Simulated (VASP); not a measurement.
# K2S (Fm-3m) in VASP: settings compared

One crystal, K2S, is run at these levels: HSE(alpha, omega); tasks: single point.

All numbers are computed with VASP 6.6.1; they aren't measurements. Logs are shortened: lines on timing, memory, paths and dates and some standing lists are left out, and cuts for length are marked.

## 1. The crystal as given

The structure is cubic, space group Fm-3m (No. 225). The conventional cell has a = 7.414 Å, b = 7.414 Å, c = 7.414 Å, α = 90.00°, β = 90.00°, γ = 90.00°. Around K (site symmetry -43m) lie 4 S at 3.21 Å. Around S (site symmetry m-3m) lie 8 K at 3.21 Å.

The cell is a database's computed one.

## 2. Single point, HSE(alpha, omega)

POSCAR reads:

```
K2S
1.0
    0.0000000000      3.7069394613      3.7069394613
    3.7069394613      0.0000000000      3.7069394613
    3.7069394613      3.7069394613      0.0000000000
K S
2 1
Direct
    0.2500000000      0.2500000000      0.2500000000
    0.7500000000      0.7500000000      0.7500000000
    0.0000000000      0.0000000000      0.0000000000
```

INCAR.step1 reads:

```
ALGO = Normal
EDIFF = 1E-5
ENCUT = 520
GGA = PE
ISIF = 2
ISMEAR = -1
LASPH = True
LCHARG = False
LREAL = False
LWAVE = True
NELM = 60
PREC = Accurate
SIGMA = 0.05
```

INCAR.step2 reads:

```
AEXX = 0.25
ALGO = Normal
EDIFF = 1E-7
ENCUT = 520
GGA = PE
HFSCREEN = 0.1
ISIF = 2
ISMEAR = -1
ISTART = 1
LASPH = True
LCHARG = False
LHFCALC = True
LREAL = False
LWAVE = False
NELM = 60
PREC = Accurate
PRECFOCK = Fast
SIGMA = 0.05
```

KPOINTS reads:

```
k-points
0
Gamma
  3 3 3
```

Potentials or basis: VASP PAW PBE potentials, release 64 (K_sv, S).

Launch:

```console
$ cat potpaw_PBE.64/K_sv/POTCAR potpaw_PBE.64/S/POTCAR > POTCAR
$ cp INCAR.step1 INCAR
$ mpirun -np 1 vasp_std > vasp.out
$ cp INCAR.step2 INCAR
$ mpirun -np 1 vasp_std > vasp.out
```

OUTCAR:

```text
AEXX = 0.25
   EDIFF = 1E-7
   ENCUT = 520
   GGA = PE
   HFSCREEN = 0.1
   ISIF = 2
   ISMEAR = -1
   ISTART = 1
   LASPH = True
   LHFCALC = True
   LREAL = False
   NELM = 60
   PREC = Accurate
   PRECFOCK = Fast

 ion  position               nearest neighbor table
   1  0.250  0.250  0.250-   3 3.21   3 3.21   3 3.21   3 3.21   2 3.71   2 3.71   2 3.71   2 3.71
                             2 3.71   2 3.71
   2  0.750  0.750  0.750-   3 3.21   3 3.21   3 3.21   3 3.21   1 3.71   1 3.71   1 3.71   1 3.71
                             1 3.71   1 3.71
   3  0.000  0.000  0.000-   1 3.21   2 3.21   2 3.21   2 3.21   2 3.21   1 3.21   1 3.21   1 3.21

  LATTYP: Found a face centered cubic cell.
 ALAT       =     7.4138789226

  Lattice vectors:

 A1 = (   0.0000000000,   3.7069394613,   3.7069394613)
 A2 = (   3.7069394613,   0.0000000000,   3.7069394613)
 A3 = (   3.7069394613,   3.7069394613,   0.0000000000)

Analysis of symmetry for initial positions (statically):
=====================================================================
 Subroutine PRICEL returns:
 Original cell was already a primitive cell.

 Routine SETGRP: Setting up the symmetry group for a
 face centered cubic supercell.

 Subroutine GETGRP returns: Found 48 space group operations
 (whereof 48 operations were pure point group operations)
 out of a pool of 48 trial point group operations.

The static configuration has the point symmetry O_h .

Analysis of symmetry for dynamics (positions and initial velocities):
=====================================================================
 Subroutine PRICEL returns:
 Original cell was already a primitive cell.

 Routine SETGRP: Setting up the symmetry group for a
 face centered cubic supercell.

 Subroutine GETGRP returns: Found 48 space group operations
 (whereof 48 operations were pure point group operations)
 out of a pool of 48 trial point group operations.

The dynamic configuration has the point symmetry O_h .

 Subroutine INISYM returns: Found 48 space group operations
 (whereof 48 operations are pure point group operations),
 and found     1 'primitive' translations

----------------------------------------------------------------------------------------

                                     Primitive cell

  volume of cell :     101.8771

  direct lattice vectors                    reciprocal lattice vectors
     0.000000000  3.706939461  3.706939461    -0.134882160  0.134882160  0.134882160
     3.706939461  0.000000000  3.706939461     0.134882160 -0.134882160  0.134882160
[... 76 lines left out ...]
   PSTRESS=    0.0 pullay stress
   NELECT =      24.0000    total number of electrons
   NUPDOWN=      -1.0000    fix difference up-down
   EMIN   =  10.00;   EMAX   =-10.00  energy-range for DOS
   EFERMI =   0.00;   METHOD = LEGACY
   ISMEAR =    -1;   SIGMA  =   0.05  broadening in eV -4-tet -1-fermi 0-gaus
   EFERMI_NEDOS =   21; number of points for ismear=-14 and -15
   IALGO  =     38    algorithm
   IMIX   =      1    mixing-type and parameters
     AMIX     =   0.40;   BMIX     =  1.00
     AMIX_MAG =   1.60;   BMIX_MAG =  1.00
  volume/ion in A,a.u.               =      33.96       229.17
  Fermi-wavevector in a.u.,A,eV,Ry     =   1.011082  1.910668 13.909059  1.022287
  Thomas-Fermi vector in A             =   2.144110
   LORBIT       =      0    0 simple, 1 ext, 2 COOP (PROOUT), +10 PAW based schemes
   GGA     = PE    functional components
   LHFCALC =     T    Hartree Fock is set to
   PRECFOCK=fast      Normal, Fast or Accurate (Low or Medium for compatibility)
   ENCUT4O =  -1.0   cutoff for four orbital integrals eV
   NKREDX  =     1    reduce k-point grid by
   NKREDY  =     1    reduce k-point grid by
   NKREDZ  =     1    reduce k-point grid by
   AEXX    =    0.2500 exact exchange contribution
   HFSCREEN=    0.1000 screening length (either q_TF or 0.3 A-1)
   HFSCREENC=   0.1000 screening length for correlation (either q_TF or 0.3 A-1)
   ENCUTFOCK=  -1.0 apply spherical cutoff to Coloumb kernel
   IVDW    =     0    specifies the selected vdW correction
   LEPSILON=     F    determine dielectric tensor
   LRPA    =     F    only Hartree local field effects (RPA)
 non-spin polarized calculation
  energy-cutoff  :      520.00
  volume of cell :      101.88
 maximum number of plane-waves:      2761
  NGX = 24; NGY = 24; NGZ = 24

 number of electron      23.9999997 magnetization

 Free energy of the ion-electron system (eV)
  ---------------------------------------------------
  ext. energy  EPLUGINS =         0.00000000
  ---------------------------------------------------
  free energy    TOTEN  =       -11.28274975 eV

  energy without entropy =      -11.28274975  energy(sigma->0) =      -11.28274975

 E-fermi :  -0.0901     XC(G=0):  -5.9558

 val. band max:       -1.2720465326   @ k =  -0.3333   0.3333   0.0000
 cond. band min:       2.3970166295   @ k =   0.0000   0.0000   0.0000
 fundamental gap:      3.6690631621
 Fermi energy:        -0.0900546581

 k-point     1 :       0.0000    0.0000    0.0000
  band No.  band energies     occupation
      1     -32.8589      2.00000
      2     -32.7750      2.00000
      3     -15.0893      2.00000
      4     -15.0893      2.00000
      5     -15.0893      2.00000
      6     -14.8486      2.00000
[... 53 lines left out ...]
      3     -15.2663      2.00000
      4     -15.1112      2.00000
      5     -15.0806      2.00000
      6     -14.8972      2.00000
[... 8 lines left out ...]
     15       6.5674      0.00000
     16       6.6223      0.00000

------------------------ aborting loop because EDIFF is reached ----------------------------------------

  FORCE on cell =-STRESS in cart. coord.  units (eV):
  Direction    XX          YY          ZZ          XY          YZ          ZX
  --------------------------------------------------------------------------------------
  -------------------------------------------------------------------------------------
  Total        0.0111274      0.0111274      0.0111274      0.0000000      0.0000000      0.0000000
  in kB        0.1749957      0.1749957      0.1749957      0.0000000      0.0000000      0.0000000
  external PRESSURE =       0.1749957 kB  Pullay stress =       0.0000000 kB

 VOLUME and BASIS-vectors are now :
 -----------------------------------------------------------------------------
  energy-cutoff  :      520.00
  volume of cell :      101.88
      direct lattice vectors                 reciprocal lattice vectors
     0.000000000  3.706939461  3.706939461    -0.134882160  0.134882160  0.134882160
     3.706939461  0.000000000  3.706939461     0.134882160 -0.134882160  0.134882160
     3.706939461  3.706939461  0.000000000     0.134882160  0.134882160 -0.134882160

 POSITION                                       TOTAL-FORCE (eV/Angst)
 -----------------------------------------------------------------------------------
      1.85347      1.85347      1.85347         0.000000      0.000000      0.000000
      5.56041      5.56041      5.56041        -0.000000     -0.000000     -0.000000
      0.00000      0.00000      0.00000        -0.000000      0.000000      0.000000
 -----------------------------------------------------------------------------------
    total drift:                                0.000002      0.000000     -0.000002

  FREE ENERGIE OF THE ION-ELECTRON SYSTEM (eV)
  ---------------------------------------------------
  free  energy   TOTEN  =       -11.2827497505 eV

  energy  without entropy=      -11.2827497503  energy(sigma->0) =      -11.28274975
```

OSZICAR.step1:

```text
N       E                     dE             d eps       ncg     rms          rms(c)
DAV:   1     0.161515783615E+03    0.16152E+03   -0.10992E+04   128   0.127E+03
DAV:   2     0.230350877072E+01   -0.15921E+03   -0.15812E+03   144   0.337E+02
DAV:   3    -0.105790627181E+02   -0.12883E+02   -0.12862E+02   248   0.801E+01
DAV:   4    -0.108471524019E+02   -0.26809E+00   -0.26804E+00   168   0.106E+01
DAV:   5    -0.108621356524E+02   -0.14983E-01   -0.14983E-01   224   0.158E+00    0.525E+00
DAV:   6    -0.947833305655E+01    0.13838E+01   -0.41938E+00   136   0.860E+00    0.466E+00
DAV:   7    -0.939627162635E+01    0.82061E-01   -0.11099E+00   152   0.391E+00    0.362E+00
DAV:   8    -0.941249844617E+01   -0.16227E-01   -0.21704E-01   136   0.207E+00    0.509E-01
DAV:   9    -0.940900415202E+01    0.34943E-02   -0.60715E-02   152   0.917E-01    0.497E-01
DAV:  10    -0.941395960937E+01   -0.49555E-02   -0.73412E-03   128   0.411E-01    0.125E-01
DAV:  11    -0.941452075328E+01   -0.56114E-03   -0.17656E-03   144   0.165E-01    0.507E-02
DAV:  12    -0.941479859702E+01   -0.27784E-03   -0.13167E-03   136   0.128E-01    0.936E-02
DAV:  13    -0.941476919158E+01    0.29405E-04   -0.26591E-04   152   0.537E-02    0.125E-02
DAV:  14    -0.941477002664E+01   -0.83507E-06   -0.41908E-06   104   0.124E-02
   1 F= -.94147700E+01 E0= -.94147700E+01  d E =-.437403E-10
```

It took 2.2 min on 1 thread of Intel Xeon Platinum 8488C (Sapphire Rapids), shared host; peak memory 0.33 GiB.

Results:

| Quantity | Value |
| --- | --- |
| Free energy | -11.2827 eV |
| Pressure | 0.0 GPa |
| Band gap on the k mesh | 3.67 eV, indirect (least direct gap 3.83 eV) |

Levels at points of the mesh, in eV from the valence-band top:
```
           k point  band 10  band 11  band 12  band 13  band 14  band 15
(0.00, 0.00, 0.00)    -0.16    -0.16    -0.16     3.67     7.10     7.10
```

Caveat: the k mesh is coarse (spacing up to 0.49 Å⁻¹), so the values aren't converged, least of all with exact exchange; the PAW data sets were made with another functional, which shifts forces and pressure a little; an odd mesh through Γ misses points on the zone boundary, where band edges often lie.

## 3. Single point, HSE(alpha, omega)

POSCAR is that of step 2.

INCAR.step1 is that of step 2.

Changes to INCAR.step2 since step 2:

```diff
@@ -5,3 +5,3 @@
 GGA = PE
-HFSCREEN = 0.1
+HFSCREEN = 0.15
 ISIF = 2
```

KPOINTS is that of step 2.

Potentials or basis: VASP PAW PBE potentials, release 64 (K_sv, S).

Launch:

```console
$ cat potpaw_PBE.64/K_sv/POTCAR potpaw_PBE.64/S/POTCAR > POTCAR
$ cp INCAR.step1 INCAR
$ mpirun -np 1 vasp_std > vasp.out
$ cp INCAR.step2 INCAR
$ mpirun -np 1 vasp_std > vasp.out
```

Run time: 2.2 min. Hardware: 1 thread of Intel Xeon Platinum 8488C (Sapphire Rapids), shared host; peak memory 0.33 GiB.

It converged, with:

```yaml
Free_energy: -11.0589 eV
Pressure: 0.1 GPa
Band_gap_on_the_k_mesh: 3.49 eV, indirect (least direct gap 3.65 eV)
```

Levels at points of the mesh, in eV from the valence-band top:
```
           k point  band 9  band 10  band 11  band 12  band 13  band 14  band 15  band 16
(0.00, 0.00, 0.00)  -10.60    -0.16    -0.16    -0.16     3.49     6.91     6.91     8.96
```

Caveat: the k mesh is coarse (spacing up to 0.49 Å⁻¹), so the values aren't converged, least of all with exact exchange; the PAW data sets were made with another functional, which shifts forces and pressure a little; an odd mesh through Γ misses points on the zone boundary, where band edges often lie.

## 4. Single point, HSE(alpha, omega)

POSCAR is that of step 3.

INCAR.step1 is that of step 3.

Changes to INCAR.step2 since step 3:

```diff
@@ -5,3 +5,3 @@
 GGA = PE
-HFSCREEN = 0.15
+HFSCREEN = 0.2
 ISIF = 2
```

KPOINTS is that of step 3.

Launch:

```console
$ cat potpaw_PBE.64/K_sv/POTCAR potpaw_PBE.64/S/POTCAR > POTCAR
$ cp INCAR.step1 INCAR
$ mpirun -np 1 vasp_std > vasp.out
$ cp INCAR.step2 INCAR
$ mpirun -np 1 vasp_std > vasp.out
```

It took 2.1 min on 1 thread of Intel Xeon Platinum 8488C (Sapphire Rapids), shared host; peak memory 0.33 GiB.

Results (log left out):

```
Free energy            : -10.8722 eV
Pressure               : 0.1 GPa
Band gap on the k mesh : 3.35 eV, indirect (least direct gap 3.50 eV)
```

Levels at points of the mesh, in eV from the valence-band top:
```tsv
k point	band 10	band 11	band 12	band 13	band 14	band 15
(0.00, 0.00, 0.00)	-0.16	-0.16	-0.16	3.35	6.74	6.74
```

Caveat: the k mesh is coarse (spacing up to 0.49 Å⁻¹), so the values aren't converged, least of all with exact exchange; the PAW data sets were made with another functional, which shifts forces and pressure a little; an odd mesh through Γ misses points on the zone boundary, where band edges often lie.

## 5. The runs side by side

```csv
screening parameter,gap on the mesh (eV),pressure (GPa)
0.1,3.67,0.0
0.15,3.49,0.1
0.2,3.35,0.1
```

Alike in all rows: task single point; level HSE(alpha, omega); potentials or basis VASP PAW PBE potentials, release 64 (K_sv, S); no spin polarisation; cell as given; k mesh 3 × 3 × 3; cutoff (eV) 520; smearing fermi-dirac 0.05 eV; the mesh is coarse, so values aren't converged.

Caveats: all runs use coarse meshes; the PAW data sets were made with another functional, which shifts forces and pressure a little; an odd mesh through Γ misses points on the zone boundary, where band edges often lie.

Total energies depend on the potentials used, so only differences within one code and one set of settings carry meaning.
